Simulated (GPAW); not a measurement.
Wanted: an ASE script for a GPAW 26.7.0 run.

```
Task                : equation of state
Functional          : r2SCAN
Potentials or basis : GPAW PAW data sets (gpaw-data 1.2.1)
Cutoff              : 600 eV
Basis               : pw
k mesh              : 7 × 7 × 7
Occupations         : fermi-dirac, width 0.05 eV
Spin                : no spin polarisation
Maxiter             : 150
Eos scales          : [0.94, 0.96, 0.98, 1.0, 1.02, 1.04, 1.06]
```

The system is Cu3Pt.

```
Pt Cu
1.0
     3.71000    0.00000    0.00000
     0.00000    3.71000    0.00000
     0.00000    0.00000    3.71000
Pt Cu
1 3
Direct
  0.00000 0.00000 0.00000
  0.50000 0.50000 0.00000
  0.50000 0.00000 0.50000
  0.00000 0.50000 0.50000
```

One way to write it, as run:

run.py

```python
from ase import Atoms
from ase.eos import EquationOfState
from ase.io import Trajectory
from ase.units import GPa
from gpaw import GPAW, PW

atoms = Atoms(['Pt', 'Cu', 'Cu', 'Cu'],
              cell=[[3.71, 0.0, 0.0],
                    [0.0, 3.71, 0.0],
                    [0.0, 0.0, 3.71]],
              scaled_positions=[[0.0, 0.0, 0.0],
                                [0.5, 0.5, 0.0],
                                [0.5, 0.0, 0.5],
                                [0.0, 0.5, 0.5]],
              pbc=True)

traj = Trajectory('eos.traj', 'w')
volumes, energies = [], []
for x in [0.94, 0.96, 0.98, 1.0, 1.02, 1.04, 1.06]:
    a = atoms.copy()
    a.set_cell(atoms.cell * x**(1 / 3), scale_atoms=True)
    calc = GPAW(mode=PW(600),
                xc='MGGA_X_R2SCAN+MGGA_C_R2SCAN',
                kpts={'size': (7, 7, 7), 'gamma': True},
                occupations={'name': 'fermi-dirac', 'width': 0.05},
                nbands=45,
                convergence={'density': 1e-05, 'energy': 1e-05},
                maxiter=150,
                txt=f'eos-{x:.2f}.txt')
    a.calc = calc
    energies.append(a.get_potential_energy(force_consistent=True))
    volumes.append(a.get_volume())
    p = -a.get_stress()[:3].mean() / GPa
    calc.write(f'eos-{x:.2f}.gpw')
    traj.write(a)
    print(f'{x:.2f} {volumes[-1]:10.4f} A^3 {energies[-1]:14.6f} eV {p:9.3f} GPa', flush=True)

v0, e0, B = EquationOfState(volumes, energies, eos='birchmurnaghan').fit()
print(f'V0 = {v0:.4f} A^3, E0 = {e0:.6f} eV, B0 = {B / GPa:.2f} GPa')
```

Potentials or basis: GPAW PAW data sets (gpaw-data 1.2.1), pw.

Run with:

```sh
$ OMP_NUM_THREADS=1 python run.py
```

Results of the run:

```yaml
Equilibrium_volume: "12.66 Å³/atom (rough: see the caveat)"
Bulk_modulus: 185 GPa (rough)
```

Caveat: with these Cu and Au data sets, volumes or pressures lay over 1.5 % or 2 GPa off other programs in two to four cells of ten; the PAW data sets were made with another functional, which shifts forces and pressure a little.

Run time: 18 min on 1 thread of Intel(R) Xeon(R) Processor @ 2.70GHz (shared host), peak memory 1.2 GiB.
